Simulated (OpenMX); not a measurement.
AlAs:

```xyz
2
Lattice="0.0000 2.8304 2.8304 2.8304 0.0000 2.8304 2.8304 2.8304 0.0000" Properties=species:S:1:pos:R:3 pbc="T T T"
As    4.2456    4.2456    4.2456
Al    0.0000    0.0000    0.0000
```

Base run:

```yaml
Program: OpenMX 3.8.5
Functional: LDA
Potentials_or_basis: OpenMX 2013 LDA set, As7.0-s3p2d2, Al7.0-s2p2d1, grid cutoff 500 Ry
k_mesh: 9 × 9 × 9
Occupations: fermi-dirac, width 0.05 eV
Spin: no spin polarisation
```

Its results: band gap on the k mesh 1.51 eV, indirect (least direct gap 2.06 eV); pressure -0.6 GPa.

Question: The run is repeated on the same cell with these changes: functional from LDA to PBE; potentials or basis from OpenMX 2013 LDA set, As7.0-s3p2d2, Al7.0-s2p2d1, grid cutoff 500 Ry to OpenMX 2013 PBE set, As7.0-s3p2d2f1, Al7.0-s3p2d2, grid cutoff 500 Ry. What comes out?

Answer: Band gap on the k mesh 1.55 eV, indirect (least direct gap 2.27 eV); pressure 2.7 GPa.

Caveats: the basis of atomic orbitals isn't converged, which shifts pressures, moduli and gaps.

A k mesh can miss the band edges.

Wall times with 2 atoms in the input: LDA band structure, 67 s on one thread of Arm Neoverse V1; PBE band structure, 2.6 min on one thread of Intel Xeon 6975P-C (Granite Rapids). Launch command: `openmx AlAs.dat -nt 1 > AlAs.std`. This isn't a like-for-like benchmark. The hosts were shared with other jobs, which can slow a run.
